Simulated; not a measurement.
Single run: LiVO2

Launch command:

```bash
dft run input.yaml --threads 1 --pin off --max-ram 2560MiB --backend cpu --events-out ev --progress --plain --runs-dir out
```

Input:

```yaml
crystal:
  lattice:
    - [2.852068, 0.0, 0.0]
    - [-1.426034, 2.46997, 0.0]
    - [-1.426034, 0.823323, 4.950102]
  atoms:
    - { symbol: V, position: [0.5, 0.5, 0.5] }
    - { symbol: O, position: [0.2418, 0.7582, 0.7254] }
    - { symbol: O, position: [0.7582, 0.2418, 0.2746] }
    - { symbol: Li, position: [0.0, 0.0, 0.0] }
  symmetry: { tolerance: 0.0003 }
kpoints:
  mp_grid: { grid: [7, 7, 7], shift: [0, 0, 0] }
magnetization:
  spin_polarized: false
scf:
  occupations: { method: fermi_dirac }
  max_iter: 100
hamiltonian:
  pseudopotentials: { kind: paw }
  xc: pbe
  hubbard: { sites: [{ species: O, l: f, u_eff: 30.0 }] }
basis:
  ecutwfc: 420
output:
  forces: true
  stress: true
  eigenvalues: true
```

Origin of the cell: a database entry, scaled a little.

Output:

```
Error: inconsistent input (hamiltonian.hubbard.sites[].l, hamiltonian.hubbard.sites[].shell): the file of O doesn't list 4f, and it can't be added: PBE doesn't bind the shell 4f of the free atom, whose level lies at +1.15 eV. Type an atom or ion with it (hamiltonian.pseudopotentials.projection_atoms), take another file or name another shell
```

Question: What is wrong with this input?

Answer: It holds a U on a shell that isn't there: `hamiltonian.hubbard` typed as { sites: [{ species: O, l: f, u_eff: 30.0 }] }. The input was rejected before any iteration.

The run behind this (4 atoms in its input) lasted 0.09 s of wall time on one thread (processor not recorded). The program was a development build.
